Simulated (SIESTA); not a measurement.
**TlI: equation of state with PBEsol**

Crystal: TlI.

```
CELL_PARAMETERS angstrom
4.19800 0.00000 0.00000
0.00000 4.19800 0.00000
0.00000 0.00000 4.19800
ATOMIC_POSITIONS crystal
Tl 0.00000 0.00000 0.00000
I 0.50000 0.50000 0.50000
```

```yaml
Program: SIESTA 5.4.2
Task: equation of state
Functional: PBEsol
Potentials_or_basis: PseudoDojo 0.4 standard (PBEsol files)
Basis: DZP (energy shift 0.003 Ry; two zetas on semicore shells)
Grid_cutoff: 500 Ry
Energy_shift: 0.003 Ry
k_mesh: 6 × 6 × 6
Occupations: fermi-dirac, width 0.05 eV
Spin: no spin polarisation
```

The equilibrium volume is 35.66 Å³/atom and the bulk modulus is 25 GPa. The pressure derivative of the bulk modulus is 5.3 (rough: it moves with the points fitted).

Energy against volume, from the lowest point:
```tsv
volume (Å³/atom)	energy (meV/atom)
34.772	1.76
35.511	0.00
36.251	0.71
36.991	3.58
37.731	8.42
38.471	14.92
39.211	22.87
```

All runs of the series together: 3.1 min on 1 thread of Intel(R) Xeon(R) 6975P-C (Granite Rapids), with other jobs on the host.

Caveat: the basis of atomic orbitals isn't converged, which shifts pressures, moduli and gaps. The run has no spin-orbit coupling, so splittings on I, Tl are missing.
